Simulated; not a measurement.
Write the native input for the program that does the following.

```
Task                : relaxation of cell and atoms
Functional          : PBE
Potentials or basis : built-in PAW
Cutoff              : 420 eV (not typed: the program's choice for these potentials)
k mesh              : 9 × 9 × 9
Occupations         : fermi-dirac, width 0.05 eV
Spin                : no spin polarisation
```

The system is ZrO2.

```
CELL_PARAMETERS angstrom
0.00000 2.54507 2.54507
2.54507 0.00000 2.54507
2.54507 2.54507 0.00000
ATOMIC_POSITIONS crystal
Zr 0.00000 0.00000 0.00000
O 0.75000 0.75000 0.75000
O 0.25000 0.25000 0.25000
```

Measurements of this composition are mostly on another form, of space group No. 14.

The input as run:

input.yaml

```yaml
crystal:
  lattice:
    - [0.0, 2.5450727058, 2.5450727058]
    - [2.5450727058, 0.0, 2.5450727058]
    - [2.5450727058, 2.5450727058, 0.0]
  atoms:
    - { symbol: Zr, position: [0.0, 0.0, 0.0] }
    - { symbol: O, position: [0.75, 0.75, 0.75] }
    - { symbol: O, position: [0.25, 0.25, 0.25] }
hamiltonian:
  xc: pbe
  pseudopotentials: { kind: paw }
kpoints:
  mp_grid: { grid: [9, 9, 9] }
scf:
  occupations: { method: fermi_dirac, width: 0.05 }
output:
  forces: true
  stress: true
relax:
  f_tol: 0.01
  max_steps: 40
  cell: { stress_tol: 0.05 }
```

Potentials or basis: built-in PAW.

Command:

```console
$ dft run input.yaml --threads 2 --pin off --max-ram 5632MiB --backend cpu --events-out ev --progress --plain --runs-dir out
```

Results of the run:

* Relaxed volume: 11.16 Å³/atom
* Relaxed cell: a = 3.617 Å, b = 3.617 Å, c = 3.617 Å, α = 60.00°, β = 60.00°, γ = 60.00°
* Space group after relaxing (to 0.05 Å): Fm-3m (No. 225)
* Energy gained by relaxing: 1.9 meV/atom
* Ionic steps: 6
* Pressure after relaxing: 0.0 GPa
* Band gap on the k mesh: 3.37 eV

Caveat: odd divisions of the mesh miss points on the zone boundary, where band edges often lie, so the gap on the mesh can be too wide; the plane-wave basis is chosen anew once the cell has moved, so the energies of steps on either side of that aren't comparable; the pressure holds a Pulay correction of +0.7 GPa for the finite cutoff.

Wall time 2.6 s on 2 threads of Intel(R) Xeon(R) 6975P-C (Granite Rapids) (shared host), peak memory 0.37 GiB.
